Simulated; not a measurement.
Crystal: CsAu.

```xyz
2
Lattice="4.2580 0.0000 0.0000 0.0000 4.2580 0.0000 0.0000 0.0000 4.2580" Properties=species:S:1:pos:R:3 pbc="T T T"
Au    0.0000    0.0000    0.0000
Cs    2.1290    2.1290    2.1290
```

Base run:

- Program: an electronic-structure code
- Functional: LDA
- Potentials or basis: all-electron LAPW, scalar-relativistic
- Cutoff: 123 eV (chosen from the basis error)
- Basis error allowed: 0.001 eV/atom
- k mesh: 6 × 6 × 6
- Occupations: fermi-dirac, width 0.05 eV
- Spin: no spin polarisation

Its results: band gap on the k mesh 0.89 eV, indirect (least direct gap 1.56 eV); pressure -2.2 GPa.

Q: The run is repeated on the same cell with these changes: functional from LDA to PBEsol. What comes out?

A: Band gap on the k mesh 0.89 eV, indirect (least direct gap 1.53 eV); pressure -0.8 GPa.

PBEsol binds less tightly than LDA, so the same cell stands under more pressure.

Caveats: spin-orbit coupling is left out, which moves the levels of the heavy elements.

Wall-clock times with 2 atoms in the input: LDA band structure, 12 s; PBEsol band structure, 12 s. They ran on one thread of Arm Neoverse V1. The times give a sense of scale, and aren't a controlled comparison. The hosts were shared, so the times are rough. The program was a development build.
